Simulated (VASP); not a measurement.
The system is SrMg3.

```xyz
4
Lattice="3.4819 0.0000 0.0000 0.0000 5.4448 0.0000 0.0000 0.0000 6.3034" Properties=species:S:1:pos:R:3 pbc="T T T"
Sr    1.7410    0.0000    1.0195
Mg    1.7410    2.7224    5.0966
Mg    0.0000    2.7224    2.3536
Mg    0.0000    0.0000    4.1371
```

The cell comes from a database or a generator and needn't be the stable form of this composition.

* Program: VASP 6.6.1
* Task: relaxation of cell and atoms
* Functional: PBE
* Potentials or basis: VASP PAW PBE potentials, release 64 (Sr_sv, Mg)
* Cutoff: 600 eV
* k mesh: 6 × 4 × 3
* Occupations: fermi-dirac, width 0.05 eV
* Spin: no spin polarisation

At the start: pressure 0.2 GPa; volume 29.88 Å³/atom.

Problem. How do energy, volume and symmetry change on relaxing?

Solution. Over 14 steps the energy falls by 9.1 meV/atom and the volume is 30.54 Å³/atom (+2.2 %); space group Pmm2 (No. 25, to 0.05 Å).

Step by step:
| step | energy change (eV) | largest force (eV/Å) | pressure (GPa) | volume (Å³) |
| --- | --- | --- | --- | --- |
| 1 | 0.0000 | 0.0878 | 0.19 | 119.50 |
| 2 | -0.0107 | 0.0751 | 0.11 | 120.12 |
| 3 | -0.0267 | 0.1263 | -0.11 | 121.88 |
| 4 | -0.0267 | 0.1313 | -0.12 | 121.98 |
| 5 | -0.0290 | 0.1181 | 0.00 | 121.46 |
| 6 | -0.0307 | 0.0905 | 0.26 | 120.43 |
| 7 | -0.0323 | 0.0753 | 0.22 | 120.74 |
| 8 | -0.0351 | 0.0519 | 0.09 | 121.68 |
| 9 | -0.0324 | 0.1125 | -0.14 | 123.57 |
| 10 | -0.0354 | 0.0569 | 0.03 | 122.18 |
| 11 | -0.0358 | 0.0414 | 0.00 | 122.31 |
| 12 | -0.0361 | 0.0131 | -0.10 | 122.70 |
| 13 | -0.0362 | 0.0100 | -0.08 | 122.61 |
| 14 | -0.0363 | 0.0080 | 0.01 | 122.17 |

Final structure:
```cif
data_structure
_symmetry_space_group_name_H-M 'P 1'
_symmetry_Int_Tables_number 1
_cell_length_a 3.6799
_cell_length_b 5.2880
_cell_length_c 6.2784
_cell_angle_alpha 90.000
_cell_angle_beta 90.000
_cell_angle_gamma 90.000
_cell_volume 122.17
loop_
_atom_site_label
_atom_site_type_symbol
_atom_site_fract_x
_atom_site_fract_y
_atom_site_fract_z
_atom_site_occupancy
Sr1 Sr 0.50000 0.00000 0.16471 1
Mg1 Mg 0.50000 0.50000 0.79391 1
Mg2 Mg 0.00000 0.50000 0.38017 1
Mg3 Mg 0.00000 0.00000 0.66121 1
```

Time and hardware: the PBE cell relaxation behind this (4 atoms in its input) needed 13 min (wall time) on one MPI rank of Intel Xeon Platinum 8259CL (Skylake/Cascade Lake). The command was `mpirun -np 1 vasp_std > vasp.out`. The host was shared with other jobs, which can slow a run.
